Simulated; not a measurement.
# CuO (P-1): reference runs

Aim: a first look at CuO with PBEsol, on the cell as given and on a disturbed one.

Program: an electronic-structure code. These are calculated values, not measurements. Logs are shortened: lines on timing, memory, paths and dates and some standing lists are left out, and cuts for length are marked.

**1. The structure**

The typed cell holds 4 atoms: a = 2.880 Å, b = 2.880 Å, c = 5.176 Å, α = 89.81°, β = 89.81°, γ = 89.22°.

The cell comes from a database or a generator and needn't be the stable form of this composition.

**2. Single point, PBEsol**

Contents of input.yaml:

```yaml
crystal:
  lattice:
    - [2.8795009639, 0.0, 0.0]
    - [0.039072758, 2.8792794796, 0.0]
    - [0.0174953863, 0.0172449008, 5.1763391994]
  atoms:
    - { symbol: Cu, position: [0.0, 0.5, 0.0] }
    - { symbol: Cu, position: [0.5, 0.0, 0.5] }
    - { symbol: O, position: [0.99842397, 0.00167178, 0.7498871] }
    - { symbol: O, position: [0.00157603, 0.99832822, 0.2501129] }
hamiltonian:
  xc: pbesol
  pseudopotentials: { kind: paw }
kpoints:
  mp_grid: { grid: [9, 9, 5] }
scf:
  occupations: { method: fermi_dirac, width: 0.05 }
output:
  forces: true
  stress: true
  eigenvalues: true
```

Potentials or basis: built-in PAW.

The run is started by

```
$ dft run input.yaml --threads 2 --pin off --max-ram 5632MiB --backend cpu --events-out ev --progress --plain --runs-dir out
```

What it wrote:

```text
Warning: RAYON_NUM_THREADS=2 ignored (pool sized by the plan → 2); use --threads N
Engine: dft, aarch64-unknown-linux-gnu
Pseudopotentials: kind: paw
Pseudopotential: Cu, paw, valence charge 19, recommended cutoff 420 eV (normal), Cu.paw
Pseudopotential: O, paw, valence charge 6, recommended cutoff 420 eV (normal), O.paw
Functional definition: PBEsol
  exchange = pbesol_x
  correlation = pbesol_c
Crystal: 4 atoms, lattice volume = 42.916 Å³
Basis set: ecut = 420 eV, 827 PW (Γ), exchange–correlation on 40×40×72 points (8 copies of the dense FFT grid, shifted against one another)
Bands: 30, of which v1, the nominal top of the filled ones, is band 25 counted from 1 (24 counted from 0)
Symmetry: 2 space group operations
Space group: P-1 (ITA 2), of the structure as read, at distance tolerance 3.5e-5 Å
k-points: 203 of 405
Non-local potential: Cu, projectors of the file, l = 0: 3, l = 1: 2, l = 2: 3, l = 3: 1
Non-local potential: O, projectors of the file, l = 0: 2, l = 1: 2, l = 2: 1
PAW form: soft (Blöchl's): semilocal exchange-correlation on the pseudo side does not see the compensation charge
PAW frozen core: Cu, regenerated for the run's functional, and the local potential with it (the file was generated under x = pbe(κ = 0.804, μ = 0.2195149727645171), c = pbe(β = 0.06672455060314922))
PAW frozen core: O, regenerated for the run's functional, and the local potential with it (the file was generated under x = pbe(κ = 0.804, μ = 0.2195149727645171), c = pbe(β = 0.06672455060314922))
PAW one-centre angular grid: Cu, 590 points (default); XC on 64 Gauss nodes
PAW one-centre angular grid: O, 110 points (default); XC on 64 Gauss nodes
Initial density: superposition of atomic densities (neutral atoms: chi_scale 0, normalization atom), corrected by the library's trained network
Initial wavefunctions: pseudopotential atomic-orbital guess
Functional: x = pbesol(κ = 0.804, μ = 0.12345679012345678), c = pbesol(β = 0.046)
SCF iter   1: F=—  HF=-14296.585676 eV  |F-HF|=—  |Δ(HF+E_count)|=         —  Δρ=1.90e-2  dr2=1.06e-1  ethr=1.77e-3  ⟨swp⟩=5.6  Hψ=21638  notcnv=0
preconditioner: auto → LDOS  [metal: Δε(μ)=0.058 eV  Ē_g=11.210 eV  σ=0.050 eV  W_gap=0.28  n_scr=16 (ndim 8)  ℏωp=33.1 eV  f_vac=0.037  D(μ)=2.21/eV (n_scr^D=16)  β→1.0]
SCF iter   2: F=—  HF=-14296.615126 eV  |F-HF|=—  |Δ(HF+E_count)|=   2.95e-2  Δρ=2.82e-2  dr2=1.78e-1  ethr=2.12e-4  ⟨swp⟩=2.4  Hψ=14037  notcnv=0  recentre
SCF iter   3: F=—  HF=-14296.554385 eV  |F-HF|=—  |Δ(HF+E_count)|=   6.07e-2  Δρ=3.86e-3  dr2=5.40e-3  ethr=2.12e-4  ⟨swp⟩=2.2  Hψ=11819  notcnv=0
SCF iter   4: F=—  HF=-14296.553184 eV  |F-HF|=—  |Δ(HF+E_count)|=   1.20e-3  Δρ=2.00e-3  dr2=1.15e-3  ethr=1.08e-5  ⟨swp⟩=2.3  Hψ=10300  notcnv=0
SCF iter   5: F=—  HF=-14296.553000 eV  |F-HF|=—  |Δ(HF+E_count)|=   1.84e-4  Δρ=4.69e-4  dr2=6.08e-5  ethr=2.30e-6  ⟨swp⟩=2.3  Hψ=8363  notcnv=0
SCF iter   6: F=—  HF=-14296.552876 eV  |F-HF|=—  |Δ(HF+E_count)|=   1.24e-4  Δρ=1.00e-4  dr2=2.61e-6  ethr=1.22e-7  ⟨swp⟩=2.0  Hψ=7759  notcnv=0
SCF iter   7: F=—  HF=-14296.552876 eV  |F-HF|=—  |Δ(HF+E_count)|=   1.64e-7  Δρ=4.08e-5  dr2=4.47e-7  ethr=5.21e-9  ⟨swp⟩=2.4  Hψ=9797  notcnv=0
SCF iter   8: F=-14296.552876 eV  HF=-14296.552876 eV  |F-HF|=3.82e-8  |Δ(HF+E_count)|=   2.05e-8  Δρ=1.18e-5  dr2=3.72e-8  ethr=2.00e-10  ⟨swp⟩=4.0  Hψ=19795  notcnv=0
SCF 1 converged in 8 iterations: F = -14296.552876 eV  dr2 = 3.72e-8
SCF converged after 8 iterations
Free energy (F): -14296.552876 eV
Harris-Foulkes:  -14296.552876 eV  (|F-HF|=3.82e-8)
Internal energy: -14296.533693 eV  (E = F + TS)
E sigma→0 (E₀):  -14296.543284 eV
Entropy (-TS):   -0.019183 eV (-4.796 meV/atom)
Fermi energy:    11.259366 eV
--- Per-component energies (eV) ---
  E_band       = -908.833207
  E_kinetic    = 941.341570
  E_local      = -10023.297602  (includes V_loc(G=0)·N_el)
  E_nonlocal   = 879.759421
  E_hartree    = 4333.850997
  E_xc         = -320.651135
  E_vxc        = -413.707751  (∫ρ·V_xc dr)
  E_paw        = -3552.327224  (= ΣΔE_a)
  E_vpaw       = -960.642053  (= ΣTr[D̂ρ^β])
  E_aug_tail   = 0.005495  (compensation charges beyond the density's cutoff)
  E_ewald      = -6555.698196
  E_core_change = 0.482980  (= ΣΔE_core)
  E_smearing   = -0.019183  (= −TS)
  E_closure    = -0.000000  (closes the sum)
  Σ components = -14296.552876   (vs F -14296.552876, Δ=0.00e0)
--- Forces (eV/Å), atoms counted from 1 ---
  atom   1  Cu     0.00000000     0.00000000     0.00000000
  atom   2  Cu     0.00000000     0.00000000     0.00000000
  atom   3  O      0.00525642    -0.00672465     0.00963169
  atom   4  O     -0.00525642     0.00672465    -0.00963169
  max |Σ_I F_I| component: 0.00e0 eV/Å
--- Stress (GPa, compression-positive) ---
       -0.698598      -0.094163      -0.015856
       -0.094163      -0.741465      -0.003742
       -0.015856      -0.003742      -4.658946
  P = ⅓ Tr σ = -2.0330 GPa (-20.330 kbar)
--- Band table (eV; the first three rows and the last of 203) ---
  k-point 0: bands = ["-101.2076", "-101.2037", "-58.8551", "-58.8506", "-58.8159", "-58.8083", "-58.5181", "-58.5154", "-8.7232", "-7.3783", "2.7807", "5.6657", "5.6939", "7.3698", "7.7684", "7.7727", "7.8177", "8.1263", "8.4760", "8.8114", "8.8220", "8.8650", "8.9491", "9.2384", "11.9385", "11.9719", "12.6828", "17.2999", "18.5420", "24.7373"]
  k-point 1: bands = ["-101.2076", "-101.2037", "-58.8551", "-58.8506", "-58.8155", "-58.8088", "-58.5181", "-58.5154", "-8.6158", "-7.5345", "3.1739", "5.6856", "5.7095", "7.1189", "7.5382", "7.5632", "7.5671", "7.8148", "8.7097", "8.8730", "8.9409", "9.1318", "9.1490", "9.1520", "11.7683", "11.7984", "13.1981", "16.4224", "19.7387", "24.8479"]
  k-point 2: bands = ["-101.2076", "-101.2037", "-58.8551", "-58.8506", "-58.8145", "-58.8098", "-58.5181", "-58.5154", "-8.3179", "-7.9088", "4.2333", "5.6819", "5.7229", "5.7346", "7.3299", "7.3306", "7.6454", "7.7719", "8.8201", "8.8939", "8.9193", "8.9607", "9.6295", "9.6388", "11.4304", "11.4463", "14.2273", "15.3132", "21.6746", "23.7388"]
  k-point 202: bands = ["-101.2067", "-101.2029", "-58.8699", "-58.8515", "-58.8125", "-58.8088", "-58.5274", "-58.5186", "-7.9381", "-7.2371", "4.0732", "4.2118", "5.3660", "5.6910", "6.7923", "7.0642", "8.1009", "8.5556", "8.6048", "8.8008", "8.9756", "9.2047", "9.3979", "9.7046", "11.1536", "11.7407", "15.1234", "16.8063", "18.9304", "21.8229"]
```

It took 7.3 s on 2 threads of Arm Neoverse V1, shared host; peak memory 0.45 GiB.

Results:

| Quantity | Value |
| --- | --- |
| Free energy | -14296.5529 eV |
| Pressure | -2.0 GPa |
| Largest force | 0.013 eV/Å |
| Band gap on the k mesh | none (metal or under the smearing width) |

Forces in eV/Å, atoms in the order of the input:
```
Cu   0.000  0.000  0.000
Cu   0.000  0.000  0.000
O    0.005 -0.007  0.010
O   -0.005  0.007 -0.010
```

Levels at points of the mesh, in eV from the Fermi level:
| k point | band 21 | band 22 | band 23 | band 24 | band 25 | band 26 | band 27 | band 28 | band 29 | band 30 |
| --- | --- | --- | --- | --- | --- | --- | --- | --- | --- | --- |
| (0.00, 0.00, 0.00) | -2.44 | -2.39 | -2.31 | -2.02 | 0.68 | 0.71 | 1.42 | 6.04 | 7.28 | 13.48 |

Caveat: the pressure holds a Pulay correction of +0.7 GPa for the finite cutoff; the run has no spin polarisation; semilocal functionals often make such compounds metallic where correlation or magnetic order opens a gap, which also shifts bond lengths; the PAW data sets come from PBE, with cores solved anew for the run's functional, which leaves a small shift of forces and pressure. With open d or f shells a metallic result of PBEsol can be an artefact of self-interaction; +U or a hybrid may open a gap.

**3. Single point, PBEsol (atoms moved at random, drawn with an rms of 0.05 Å)**

Contents of input.yaml:

```yaml
crystal:
  lattice:
    - [2.8795009639, 0.0, 0.0]
    - [0.039072758, 2.8792794796, 0.0]
    - [0.0174953863, 0.0172449008, 5.1763391994]
  atoms:
    - { symbol: Cu, position: [-0.01301, 0.506555, -0.000129] }
    - { symbol: Cu, position: [0.486387, 0.000991, 0.502537] }
    - { symbol: O, position: [0.995926, -0.009379, 0.747028] }
    - { symbol: O, position: [3.9e-05, 0.991715, 0.250013] }
hamiltonian:
  xc: pbesol
  pseudopotentials: { kind: paw }
kpoints:
  mp_grid: { grid: [9, 9, 5] }
scf:
  occupations: { method: fermi_dirac, width: 0.05 }
output:
  forces: true
  stress: true
  eigenvalues: true
```

Potentials or basis: built-in PAW.

The run is started by

```
$ dft run input.yaml --threads 2 --pin off --max-ram 5632MiB --backend cpu --events-out ev --progress --plain --runs-dir out
```

What it wrote:

```text
Warning: RAYON_NUM_THREADS=2 ignored (pool sized by the plan → 2); use --threads N
[... 7 set-up lines as earlier in the session ...]
Crystal: 4 atoms, lattice volume = 42.916 Å³
Basis set: ecut = 420 eV, 827 PW (Γ), exchange–correlation on 40×40×72 points (8 copies of the dense FFT grid, shifted against one another)
Bands: 30, of which v1, the nominal top of the filled ones, is band 25 counted from 1 (24 counted from 0)
Symmetry: 1 space group operations
Space group: P1 (ITA 1), of the structure as read, at distance tolerance 3.5e-5 Å
k-points: 203 of 405 (time reversal used)
[... 2 set-up lines as earlier in the session ...]
[... 23 lines left out ...]
E sigma→0 (E₀):  -14296.512814 eV
Entropy (-TS):   -0.019338 eV (-4.834 meV/atom)
Fermi energy:    11.253849 eV
--- Per-component energies (eV) ---
  E_band       = -908.984897
  E_kinetic    = 941.409402
  E_local      = -10025.552241  (includes V_loc(G=0)·N_el)
  E_nonlocal   = 879.785096
  E_hartree    = 4334.855053
  E_xc         = -320.663703
  E_vxc        = -413.724332  (∫ρ·V_xc dr)
  E_paw        = -3552.325823  (= ΣΔE_a)
  E_vpaw       = -960.623787  (= ΣTr[D̂ρ^β])
  E_aug_tail   = 0.005434  (compensation charges beyond the density's cutoff)
  E_ewald      = -6554.499344
  E_core_change = 0.482980  (= ΣΔE_core)
  E_smearing   = -0.019338  (= −TS)
  E_closure    = 0.000000  (closes the sum)
  Σ components = -14296.522483   (vs F -14296.522483, Δ=0.00e0)
--- Forces (eV/Å), atoms counted from 1 ---
  atom   1  Cu     0.13282459    -0.62905746    -0.00885239
  atom   2  Cu     0.50560948    -0.12236591    -0.30723773
  atom   3  O     -0.32743902     0.39143571     0.27347537
  atom   4  O     -0.31100789     0.35998888     0.04263292
  max |Σ_I F_I| component: 1.82e-5 eV/Å
--- Stress (GPa, compression-positive) ---
       -0.267690       0.027906      -0.120190
        0.027905      -0.786526      -0.213158
       -0.120190      -0.213158      -4.136607
  P = ⅓ Tr σ = -1.7303 GPa (-17.303 kbar)
--- Band table (eV; the first three rows and the last of 203) ---
  k-point 0: bands = ["-101.2334", "-101.1861", "-58.8854", "-58.8436", "-58.8302", "-58.7907", "-58.5352", "-58.5039", "-8.7266", "-7.3805", "2.7802", "5.6182", "5.7245", "7.3380", "7.6264", "7.7367", "7.9448", "8.1537", "8.4399", "8.8192", "8.8693", "8.8798", "8.9513", "9.2523", "11.9150", "11.9773", "12.6786", "17.3119", "18.5289", "24.6941"]
  k-point 1: bands = ["-101.2334", "-101.1861", "-58.8854", "-58.8435", "-58.8303", "-58.7907", "-58.5352", "-58.5039", "-8.6198", "-7.5358", "3.1705", "5.6323", "5.7407", "7.0878", "7.5033", "7.5360", "7.5922", "7.8576", "8.6744", "8.8635", "8.9413", "9.0791", "9.1926", "9.2325", "11.7461", "11.8058", "13.1938", "16.4207", "19.7381", "24.8051"]
  k-point 2: bands = ["-101.2334", "-101.1862", "-58.8854", "-58.8434", "-58.8303", "-58.7909", "-58.5352", "-58.5039", "-8.3264", "-7.9053", "4.2166", "5.5287", "5.7287", "5.8830", "7.3096", "7.3257", "7.6401", "7.7767", "8.7993", "8.8790", "8.9232", "8.9535", "9.6505", "9.6726", "11.4033", "11.4655", "14.2200", "15.3062", "21.6775", "23.7428"]
  k-point 202: bands = ["-101.2325", "-101.1853", "-58.9002", "-58.8415", "-58.8312", "-58.7897", "-58.5357", "-58.5159", "-7.9390", "-7.2422", "4.0478", "4.2282", "5.3594", "5.7064", "6.7579", "7.0878", "8.0856", "8.5589", "8.5964", "8.7886", "8.9569", "9.2074", "9.4144", "9.7262", "11.1370", "11.7304", "15.0945", "16.8412", "18.9300", "21.8195"]
```

It took 13 s on 2 threads of Arm Neoverse V1, shared host; peak memory 0.43 GiB.

What came out:

```yaml
Free_energy: -14296.5225 eV
Pressure: -1.7 GPa
Largest_force: 0.643 eV/Å
Band_gap_on_the_k_mesh: none (metal or under the smearing width)
```

Forces in eV/Å, atoms in the order of the input:
```
Cu   0.133 -0.629 -0.009
Cu   0.506 -0.122 -0.307
O   -0.327  0.391  0.273
O   -0.311  0.360  0.043
```

Levels at points of the mesh, in eV from the Fermi level:
| k point | band 21 | band 22 | band 23 | band 24 | band 25 | band 26 | band 27 | band 28 | band 29 | band 30 |
| --- | --- | --- | --- | --- | --- | --- | --- | --- | --- | --- |
| (0.00, 0.00, 0.00) | -2.38 | -2.37 | -2.30 | -2.00 | 0.66 | 0.72 | 1.42 | 6.06 | 7.28 | 13.44 |

Caveat: the pressure holds a Pulay correction of +0.7 GPa for the finite cutoff; the run has no spin polarisation; semilocal functionals often make such compounds metallic where correlation or magnetic order opens a gap, which also shifts bond lengths; the PAW data sets come from PBE, with cores solved anew for the run's functional, which leaves a small shift of forces and pressure.
